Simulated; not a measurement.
InTe:

```
CELL_PARAMETERS angstrom
0.00000 3.08000 3.08000
3.08000 0.00000 3.08000
3.08000 3.08000 0.00000
ATOMIC_POSITIONS crystal
Te 0.50000 0.50000 0.50000
In 0.00000 0.00000 0.00000
```

```yaml
Program: an electronic-structure code
Task: relaxation of cell and atoms
Functional: B3LYP
Potentials_or_basis: built-in PAW
Cutoff: "420 eV (not typed: the program's choice for these potentials)"
k_mesh: 4 × 4 × 4
Occupations: fermi-dirac, width 0.05 eV
Spin: no spin polarisation
```

At the start: volume 29.22 Å³/atom.

Question: Where does the relaxation end?

Answer: It ends after 5 steps and the volume is 32.09 Å³/atom (+9.8 %); space group Fm-3m (No. 225, to 0.05 Å).

The path:
```tsv
step	energy change (eV)	largest force (eV/Å)	volume (Å³)
1	0.0000	0.0000	58.44
2	-0.0645	0.0000	66.16
3	-0.0711	0.0000	64.56
4	-0.0714	0.0000	64.17
5	-0.0725	0.0000	64.17
```

Final structure:
```yaml
crystal:
  lattice:
    - [0.00000, 3.17767, 3.17767]
    - [3.17767, 0.00000, 3.17767]
    - [3.17767, 3.17767, 0.00000]
  atoms:
    - { symbol: Te, position: [0.50000, 0.50000, 0.50000] }
    - { symbol: In, position: [0.00000, 0.00000, 0.00000] }
```

Caveat: the k mesh is coarse (spacing up to 0.44 Å⁻¹), so the values aren't converged, least of all with exact exchange; the plane-wave basis is chosen anew once the cell has moved, so the energies of steps on either side of that aren't comparable; the PAW data sets come from PBE, with cores solved anew for the run's functional, which leaves a small shift of forces and pressure.

Run time: the B3LYP cell relaxation behind this (2 atoms in its input) took 77 s of wall time on 2 threads of Intel Xeon Platinum 8259CL (Skylake/Cascade Lake), with a peak memory of 0.97 GiB. Command: `dft run input.yaml --threads 2 --pin off --max-ram 5632MiB --backend cpu --events-out ev --progress --plain --runs-dir out`. The host was shared, so the time is rough. The program was a development build.
